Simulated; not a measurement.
# Ir: how much relativity matters

What happens to Ir at a fixed cell under these changes: no relativity; spin-orbit coupling on; inner shells corrected to Dirac's equation?

Program: an electronic-structure code. Level of theory: DFT, at the level named in each step. These are calculated values, not measurements.

**1. The starting structure**

The structure is cubic, space group Fm-3m (No. 225). Conventional cell: a = 3.839 Å, b = 3.839 Å, c = 3.839 Å, α = 90.00°, β = 90.00°, γ = 90.00°. Ir (site symmetry m-3m) is surrounded by 12 Ir at 2.71 Å.

Structure file:

```cif
data_structure
_symmetry_space_group_name_H-M 'Fm-3m'
_symmetry_Int_Tables_number 225
_cell_length_a 3.8394
_cell_length_b 3.8394
_cell_length_c 3.8394
_cell_angle_alpha 90.000
_cell_angle_beta 90.000
_cell_angle_gamma 90.000
_cell_volume 56.60
loop_
_atom_site_label
_atom_site_type_symbol
_atom_site_symmetry_multiplicity
_atom_site_Wyckoff_symbol
_atom_site_fract_x
_atom_site_fract_y
_atom_site_fract_z
_atom_site_occupancy
Ir1 Ir 4 a 0.00000 0.00000 0.00000 1
```

The file gives the conventional cell by its symmetry; the runs use the cell typed in the input.

The cell comes from a crystallographic database entry that wasn't checked; take it as a given geometry, which may be far from equilibrium.

**2. No relativity, LAPW**

File input.yaml:

```yaml
crystal:
  lattice:
    - [0.0, 1.9197, 1.9197]
    - [1.9197, 0.0, 1.9197]
    - [1.9197, 1.9197, 0.0]
  atoms:
    - { symbol: Ir, position: [0.0, 0.0, 0.0] }
kpoints:
  mp_grid: { grid: [15, 15, 15] }
  band_path:
    path:
      - [0.0, 0.0, 0.0]
      - [0.5, 0.0, 0.5]
      - [0.625, 0.25, 0.625]
      - [0.375, 0.375, 0.75]
      - [0.0, 0.0, 0.0]
      - [0.5, 0.5, 0.5]
      - [0.5, 0.25, 0.75]
      - [0.5, 0.0, 0.5]
    npoints: 5
scf:
  occupations: { method: fermi_dirac, width: 0.05 }
hamiltonian:
  xc: pbe
  pseudopotentials:
    kind: all_electron
    lapw: { basis_error: 0.0005 }
    relativity: none
output:
  forces: true
  stress: true
  eigenvalues: true
```

On the command line:

```console
> dft run input.yaml --threads 1 --pin off --max-ram 2048MiB --backend cpu --events-out ev --progress --plain --runs-dir out
```

**3. Spin-orbit coupling on, LAPW**

input.yaml: that of step 2 with these lines changed.

```diff
@@ -24,6 +24,3 @@
   xc: pbe
-  pseudopotentials:
-    kind: all_electron
-    lapw: { basis_error: 0.0005 }
-    relativity: none
+  pseudopotentials: { kind: all_electron, lapw: { basis_error: 0.0005 } }
 output:
@@ -32 +29,4 @@
   eigenvalues: true
+magnetization:
+  noncollinear: true
+  spin_orbit: true
```

**4. Spin-orbit coupling on, PAW**

input.yaml: that of step 3 with these lines changed.

```diff
@@ -24,3 +24,3 @@
   xc: pbe
-  pseudopotentials: { kind: all_electron, lapw: { basis_error: 0.0005 } }
+  pseudopotentials: { kind: paw_fr }
 output:
@@ -29,2 +29,3 @@
   eigenvalues: true
+  efg: { contact_densities: true }
 magnetization:
```

**5. Inner shells corrected to Dirac's equation, LAPW**

File input.yaml:

```yaml
crystal:
  lattice:
    - [0.0, 1.9197, 1.9197]
    - [1.9197, 0.0, 1.9197]
    - [1.9197, 1.9197, 0.0]
  atoms:
    - { symbol: Ir, position: [0.0, 0.0, 0.0] }
kpoints:
  mp_grid: { grid: [15, 15, 15] }
scf:
  occupations: { method: fermi_dirac, width: 0.05 }
hamiltonian:
  xc: pbe
  pseudopotentials:
    kind: all_electron
    lapw: { basis_error: 0.0005 }
    dirac_shells: { Ir: ["4p", "4d"] }
output:
  forces: true
  stress: true
  eigenvalues: true
```

(Steps that only read results are left out.)

What does the calculation give? Wanted: pressure, no relativity, LAPW; pressure, spin-orbit coupling on, LAPW; pressure, inner shells corrected to Dirac's equation, LAPW.

As calculated:

```
                                                  quantity      value
                             pressure, no relativity, LAPW  46.30 GPa
                    pressure, spin-orbit coupling on, LAPW   9.43 GPa
pressure, inner shells corrected to Dirac's equation, LAPW   9.06 GPa
```

**Reading.** Going from no relativity to the scalar-relativistic run with inner shells corrected to Dirac's equation moves the pressure by -37.24 GPa; the heaviest element has Z = 77. From that run, spin-orbit coupling moves the pressure by +0.37 GPa. With spin-orbit coupling: in pressure, PAW differs from LAPW by +0.14 GPa.

**Sources of the measured values.**

Iridium (fcc metal, Fm-3m): electronic spectra and dielectric response

Iridium is a face-centred cubic metal held together largely by a broad, partly filled 5d band that crosses the Fermi level, so its low-energy optical response joins free-carrier and interband parts. Reflectivity of a sputtered polycrystalline film on oxidised silicon at room temperature, analysed by Kramers–Kronig transformation and Drude–Lorentz fitting, gives a bound-charge dielectric constant at zero frequency of 48 ± 10 [3]. This excludes the Drude term and corresponds to the interband part of a calculated response. Because the crystal is cubic, the film gives the same optical information as a single crystal [3]. The interband absorption peaks include those at 1.0, 1.9, 3.1 and 4.2 eV; they are assigned to transitions from occupied to empty 5d bands with the help of a calculated density of states [3].

Valence-band photoemission on iridium powder places the d-band centre at −3.99 eV relative to the Fermi level [4]. The spectrum samples occupied states only, so a centre taken over the whole d band would lie higher.

The empty 5d states appear at the L₃ edge. The fitted white-line maximum of a powder at room temperature is at 11218.1 ± 0.1 eV [1], while the first derivative for a metal foil gives a threshold of 11215.8 eV [2]. The two mark different points of the edge and need not coincide.

For the metallic component of the 4f₇/₂ and 4f₅/₂ core levels, photoemission gives about 61.0 and 64.0 eV in an anodised Ir(Ni) film on glassy carbon [5], and 60.8 and 63.8 eV in a partly oxidised film grown by atomic layer deposition on NiO/Ni/ZrO₂/n-Si [6]. The spin-orbit splitting is 3.0 eV in both.

Sources

[1] "Spin-Orbit Coupling in Iridium-Based 5d Compounds Probed by X-ray Absorption Spectroscopy" (2012, arXiv:1205.6540)
[2] "Iridium Single Atoms to Nanoparticles: Nurturing the Local Synergy with Cobalt‐Oxide Supported Palladium Nanoparticles for Oxygen Reduction Reaction" (2024, doi:10.1002/advs.202404076)
[3] "Dielectric constants of Ir, Ru, Pt, and IrO2: Contributions from bound charges" (2006, arXiv:cond-mat/0607027)
[4] "Sub-10-nm-sized Au@AuxIr1−x metal-core/alloy-shell nanoparticles as highly durable catalysts for acidic water splitting" (2024, doi:10.1093/nsr/nwae056)
[5] "Oxygen Evolution Reaction at IrO2/Ir(Ni) Film Electrodes Prepared by Galvanic Replacement and Anodization: Effect of Precursor Ni Film Thickness" (2019, doi:10.3390/molecules24112095)
[6] "Atomically dispersed iridium catalysts on silicon photoanode for efficient photoelectrochemical water splitting" (2023, doi:10.1038/s41467-023-36335-0)

Timing: 4 timed runs behind this took 6.7 to 83 s of wall time each, on one thread of Intel Xeon Platinum 8559C (Emerald Rapids). The hosts were shared with other jobs. The program was a development build.
